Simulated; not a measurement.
SiO2:

```
Si O
1.0
     4.91656    0.00000    0.00000
    -2.45828    4.25786    0.00000
     0.00000    0.00000    5.43163
Si O
3 6
Direct
  0.46880 0.00000 0.66667
  0.53120 0.53120 0.00000
  0.00000 0.46880 0.33333
  0.73144 0.14454 0.45218
  0.85546 0.58690 0.11885
  0.41310 0.26856 0.78551
  0.26856 0.41310 0.21449
  0.58690 0.85546 0.88115
  0.14454 0.73144 0.54782
```

The cell comes from a database or a generator and needn't be the stable form of this composition.

Below is the output of the program for this cell. Logs are shortened: lines on timing, memory, paths and dates and some standing lists are left out, and cuts for length are marked.

```text
Warning: RAYON_NUM_THREADS=4 ignored (pool sized by the plan → 4); use --threads N
scf.n_extra_bands = 22 over 24 filled bands (N_el = 48.0): the run solves 46 bands
Engine: dft, aarch64-unknown-linux-gnu
Pseudopotentials: kind: paw
Pseudopotential: Si, paw, valence charge 4, recommended cutoff 420 eV (normal), Si.paw
Pseudopotential: O, paw, valence charge 6, recommended cutoff 420 eV (normal), O.paw
Functional definition: PBE
  parameter kappa = 0.804
  parameter beta = 0.06672455060314922
  exchange = pbe_x(kappa = kappa, mu = beta*pi^2/3)
  correlation = pbe_c(beta = beta)
Crystal: 9 atoms, lattice volume = 113.706 Å³
Basis set: ecut = 420 eV, 2209 PW (Γ), exchange–correlation on 72×72×80 points (8 copies of the dense FFT grid, shifted against one another)
Bands: 46, of which v1, the nominal top of the filled ones, is band 24 counted from 1 (23 counted from 0)
Symmetry: 6 space group operations
Space group: P3221 (ITA 154), of the structure as read, at distance tolerance 4.8e-5 Å
k-points: 27 of 180 (time reversal used)
Non-local potential: Si, projectors of the file, l = 0: 2, l = 1: 2, l = 2: 2
Non-local potential: O, projectors of the file, l = 0: 2, l = 1: 2, l = 2: 1
PAW form: soft (Blöchl's): semilocal exchange-correlation on the pseudo side does not see the compensation charge
PAW one-centre angular grid: Si, 110 points (default); XC on 64 Gauss nodes
[... 18 lines left out ...]
E sigma→0 (E₀):  -5322.152037 eV
Fermi energy:    5.552080 eV
--- Per-component energies (eV) ---
  E_band       = -206.591480
  E_kinetic    = 1209.573465
  E_local      = -2955.461744  (includes V_loc(G=0)·N_el)
  E_nonlocal   = 361.078091
  E_hartree    = 1060.209150
  E_xc         = -613.385299
  E_vxc        = -712.054791  (∫ρ·V_xc dr)
  E_paw        = -2494.084194  (= ΣΔE_a)
  E_vpaw       = -230.160775  (= ΣTr[D̂ρ^β])
  E_aug_tail   = 0.015651  (compensation charges beyond the density's cutoff)
  E_ewald      = -1890.097155
  E_smearing   = -0.000000  (= −TS)
  E_closure    = 0.000000  (closes the sum)
  Σ components = -5322.152037   (vs F -5322.152037, Δ=0.00e0)
--- Forces (eV/Å), atoms counted from 1 ---
  atom   1  Si     0.05046385    -0.00000000    -0.00000000
  atom   2  Si    -0.02523193    -0.04370298    -0.00000000
  atom   3  Si    -0.02523193     0.04370298     0.00000000
  atom   4  O      0.13359338    -0.20501786    -0.14428106
  atom   5  O      0.11075398     0.21820419    -0.14428106
  atom   6  O     -0.24434737    -0.01318633    -0.14428106
  atom   7  O      0.11075398    -0.21820419     0.14428106
  atom   8  O      0.13359338     0.20501786     0.14428106
  atom   9  O     -0.24434737     0.01318633     0.14428106
  max |Σ_I F_I| component: 8.33e-17 eV/Å
--- Stress (GPa, compression-positive) ---
        5.621569       0.000000       0.000000
        0.000000       5.621569       0.000000
        0.000000       0.000000       5.429509
  P = ⅓ Tr σ = 5.5575 GPa (55.575 kbar)
--- Band table (eV; the first three rows and the last of 27) ---
  k-point 0: bands = ["-16.8913", "-15.3783", "-15.3783", "-14.7238", "-14.7006", "-14.7006", "-5.7105", "-5.7105", "-2.8966", "-2.8684", "-2.6860", "-2.6860", "-0.4189", "-0.4189", "-0.1794", "0.0541", "1.0276", "1.0276", "1.0542", "1.4911", "1.4911", "1.8153", "2.1904", "2.1904", "8.4399", "11.7883", "11.7883", "12.2276", "12.2276", "13.4474", "14.1198", "14.7028", "15.1050", "15.1050", "15.7422", "15.7422", "16.5708", "17.3841", "17.3884", "17.3884", "17.5283", "17.5283", "19.0765", "19.0765", "20.3097", "21.0103"]
  k-point 1: bands = ["-16.8138", "-15.8192", "-15.0020", "-14.7233", "-14.7112", "-14.6889", "-6.3738", "-4.8922", "-3.0536", "-2.9288", "-2.9049", "-2.3821", "-0.5042", "-0.2314", "-0.1286", "0.1866", "0.8438", "0.9507", "1.0172", "1.1257", "1.4755", "1.9134", "2.2277", "2.3757", "8.8328", "11.6068", "11.8195", "11.8548", "12.5564", "13.4259", "13.6763", "14.7589", "14.7691", "15.0244", "15.6171", "16.1298", "16.3938", "16.9011", "17.3851", "17.6475", "17.7532", "17.9259", "18.6145", "19.6593", "20.1790", "20.1934"]
  k-point 2: bands = ["-16.5895", "-16.2437", "-14.7806", "-14.7217", "-14.7181", "-14.6809", "-6.7475", "-4.0801", "-3.4359", "-3.0499", "-3.0259", "-2.1432", "-0.3526", "-0.1345", "-0.0879", "0.4034", "0.6013", "0.6706", "0.8062", "0.9861", "1.3262", "2.1534", "2.3723", "2.3800", "9.8084", "10.9520", "11.5887", "11.8845", "12.5930", "13.0440", "13.9010", "14.2770", "14.3039", "15.3646", "15.5494", "16.2093", "16.3804", "16.5134", "17.0558", "17.9585", "18.0214", "18.2170", "18.5933", "19.6647", "20.2013", "20.2270"]
  k-point 26: bands = ["-16.3037", "-15.7887", "-15.5738", "-14.8112", "-14.7750", "-14.7462", "-5.4009", "-4.9136", "-4.0211", "-2.7119", "-2.4677", "-2.4440", "-0.7461", "-0.3113", "-0.2834", "0.5315", "0.5607", "0.5951", "1.4274", "1.4298", "1.6018", "1.8239", "1.8720", "2.0644", "11.3842", "12.0559", "12.2344", "12.5475", "12.6748", "12.7307", "13.4662", "13.5962", "14.0772", "14.1382", "14.3991", "14.6799", "15.9778", "16.4833", "17.1826", "18.4542", "18.8090", "19.3670", "19.4080", "19.7513", "20.2282", "20.3660"]
```

Task: What input gives this log?

Result: Band structure with PBE, no spin polarisation. The files as run (others can give the same):

input.yaml
```yaml
crystal:
  lattice:
    - [4.9165578074, 0.0, 0.0]
    - [-2.4582789037, 4.2578639604, 0.0]
    - [0.0, 0.0, 5.4316252501]
  atoms:
    - { symbol: Si, position: [0.46879823, 0.0, 0.6666666667] }
    - { symbol: Si, position: [0.53120177, 0.53120177, 0.0] }
    - { symbol: Si, position: [0.0, 0.46879823, 0.3333333333] }
    - { symbol: O, position: [0.73143979, 0.14453836, 0.4521804] }
    - { symbol: O, position: [0.85546164, 0.58690143, 0.1188470667] }
    - { symbol: O, position: [0.41309857, 0.26856021, 0.7855137333] }
    - { symbol: O, position: [0.26856021, 0.41309857, 0.2144862667] }
    - { symbol: O, position: [0.58690143, 0.85546164, 0.8811529333] }
    - { symbol: O, position: [0.14453836, 0.73143979, 0.5478196] }
hamiltonian:
  xc: pbe
  pseudopotentials: { kind: paw }
kpoints:
  mp_grid: { grid: [6, 6, 5] }
  band_path:
    path:
      - [[0.0, 0.0, 0.0], [0.5, 0.0, 0.0], [0.3333333333, 0.3333333333, 0.0], [0.0, 0.0, 0.0], [0.0, 0.0, 0.5], [0.5, 0.0, 0.5], [0.3333333333, 0.3333333333, 0.5], [0.0, 0.0, 0.5]]
      - [[0.5, 0.0, 0.5], [0.5, 0.0, 0.0]]
      - [[0.3333333333, 0.3333333333, 0.0], [0.3333333333, 0.3333333333, 0.5]]
    npoints: 10
scf:
  occupations: { method: fermi_dirac, width: 0.05 }
  n_extra_bands: 22
output:
  forces: true
  stress: true
  eigenvalues: true
  fatbands: true
```

Potentials or basis: built-in PAW.
Launch:
```sh
$ dft run input.yaml --threads 4 --pin off --max-ram 11264MiB --backend cpu --events-out ev --progress --plain --runs-dir out
```

Caveat: the pressure holds a Pulay correction of +0.6 GPa for the finite cutoff.

The PBE band structure behind this (9 atoms in its input) took 20 s of wall time on 4 threads of Arm Neoverse V1, with a peak memory of 0.54 GiB. The host was shared, so the time is rough. The program was a development build.
